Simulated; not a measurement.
**YSF: gradients before and after relaxing the atoms**

Start: an entry of the Crystallography Open Database (COD), atoms as given.

Space group P6_3/mmc (No. 194); a = 4.0513, c = 16.6700 Å, γ = 120.00°.

| site | Wyckoff | site symmetry | x | y | z |
| --- | --- | --- | --- | --- | --- |
| Y1 | 2c | -6m2 | 0.3333 | 0.6667 | 0.2500 |
| Y3 | 2a | -3m. | 0.0000 | 0.0000 | 0.0000 |
| S | 4f | 3m. | 0.3333 | 0.6667 | 0.0852 |
| F9 | 2d | -6m2 | 0.3333 | 0.6667 | 0.7500 |
| F11 | 2b | -6m2 | 0.0000 | 0.0000 | 0.2500 |

One atom of each set is listed.

The numbers come from a DFT calculation (PBE, plane waves and PAW, scalar-relativistic, 420 eV cutoff, Γ-centred 7×7×2 k-points, Fermi–Dirac smearing 0.02 eV).

The largest force at the start is 0.074 eV/Å. Relaxing the ions at fixed cell moves them by 0.006 Å at most (atom 5, S) and 0.003 Å rms. End positions:

Y1 (0.3333, 0.6667, 0.2500)
Y3 (0.0000, 0.0000, 0.0000)
S (0.3333, 0.6667, 0.0856)
F9 (0.3333, 0.6667, 0.7500)
F11 (0.0000, 0.0000, 0.2500)

```
site  moved (Å)            first shell before             first shell after  V_zz before (10²¹ V/m²)  η before
  Y1      0.000  6 F at 2.34 Å, 2 S at 2.75 Å  6 F at 2.34 Å, 2 S at 2.74 Å                     4.99      0.00
  Y3      0.000                 6 S at 2.74 Å                 6 S at 2.74 Å                     2.65      0.00
   S      0.006            4 Y at 2.74–2.75 Å                 4 Y at 2.74 Å                     0.94      0.00
  F9      0.000                 3 Y at 2.34 Å                 3 Y at 2.34 Å                    -1.27      0.00
 F11      0.000                 3 Y at 2.34 Å                 3 Y at 2.34 Å                    -1.19      0.00
```

Question: What are V_zz and η after the relaxation?

Answer: 

```json
{"site": "Y1", "V_zz after": "4.84", "η after": "0.00", "change of V_zz": "-0.15"}
{"site": "Y3", "V_zz after": "2.55", "η after": "0.00", "change of V_zz": "-0.10"}
{"site": "S", "V_zz after": "0.91", "η after": "0.00", "change of V_zz": "-0.03"}
{"site": "F9", "V_zz after": "-1.27", "η after": "0.00", "change of V_zz": "0.00"}
{"site": "F11", "V_zz after": "-1.19", "η after": "0.00", "change of V_zz": "0.00"}
```

The largest change of V_zz is on Y1, from 4.99 to 4.84. In per cent, |V_zz| changes by -4 to -3 on Y, -4 on S, 0 on F (all sites that start above 0.5).

Without spin–orbit coupling (the program notes it for Y) the gradients can shift by some per cent, and by up to a factor of two, as the program warns.

Of two timed runs behind this (inputs of 12 atoms), the shorter took 38 s of wall time and the longer 70 s, on one thread of Arm Neoverse N1. Launch command: `dft run input.yaml --threads 1 --pin off --max-ram 2560MiB --backend cpu --events-out ev --progress --plain --runs-dir out`. The hosts were shared, so the times are rough. The program was a development build.
